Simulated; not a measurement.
The system is EuFe2As2.

```xyz
5
Lattice="-1.9531 1.9531 6.0624 1.9531 -1.9531 6.0624 1.9531 1.9531 -6.0624" Properties=species:S:1:pos:R:3 pbc="T T T"
Eu    0.0000    0.0000    0.0000
As    0.0000    0.0000    7.7295
As    0.0000    0.0000    4.3952
Fe    0.0000    1.9531    3.0312
Fe    1.9531    0.0000    3.0312
```

Base run:

| Property | Result |
| --- | --- |
| Program | unnamed code |
| Functional | PBEsol |
| Potentials or basis | built-in PAW |
| Cutoff | 420 eV (not typed: the program's choice for these potentials) |
| k mesh | 10 × 10 × 10 |
| Occupations | fermi-dirac, width 0.05 eV |
| Spin | collinear spin, ferromagnetic start |
| Starting moments | [7.0, 0.0, 0.0, 3.0, 3.0] μB |

Its results: band gap on the k mesh none (metal or under the smearing width); pressure -10.9 GPa; largest force 0.967 eV/Å.

Task: After a change of settings the same cell gave: band gap on the k mesh none (metal or under the smearing width); pressure -14.7 GPa; largest force 1.058 eV/Å. Which change was it?
A. spin from collinear spin, ferromagnetic start to no spin polarisation
B. moments at the start from [7.0, 0.0, 0.0, 3.0, 3.0] to [8.5, 0.0, 0.0, 4.5, 4.5]
C. spin from collinear spin, ferromagnetic start to collinear spin, antiferromagnetic start; moments at the start from [7.0, 0.0, 0.0, 3.0, 3.0] to [7.0, 0.0, 0.0, -3.0, 3.0]
D. spin from collinear spin, ferromagnetic start to collinear spin, ferrimagnetic start; moments at the start from [7.0, 0.0, 0.0, 3.0, 3.0] to [7.0, 0.0, 0.0, -1.5, 3.0]

Result: A.

Caveats: without U or exact exchange the f levels are misplaced, which can close gaps and shift moments and volumes; the PAW data sets come from PBE, with cores solved anew for the run's functional, which leaves a small shift of forces and pressure; spin-orbit coupling is left out, which moves the levels of the heavy elements (some runs); forces of over 1 eV/Å show positions far from the minimum, so gaps and moduli don't describe the material at rest (some runs).

Runs at the PBE level aren't shown here.

Time and hardware: 6 timed runs behind this (PBEsol single point; inputs of 5 atoms) needed 20 s to 5.1 min of wall time each (median 3.5 min), on 2 threads of Arm Neoverse V1. Launch command: `dft run input.yaml --threads 2 --pin off --max-ram 5632MiB --backend cpu --events-out ev --progress --plain --runs-dir out`. The hosts were shared, and the program was a development build.
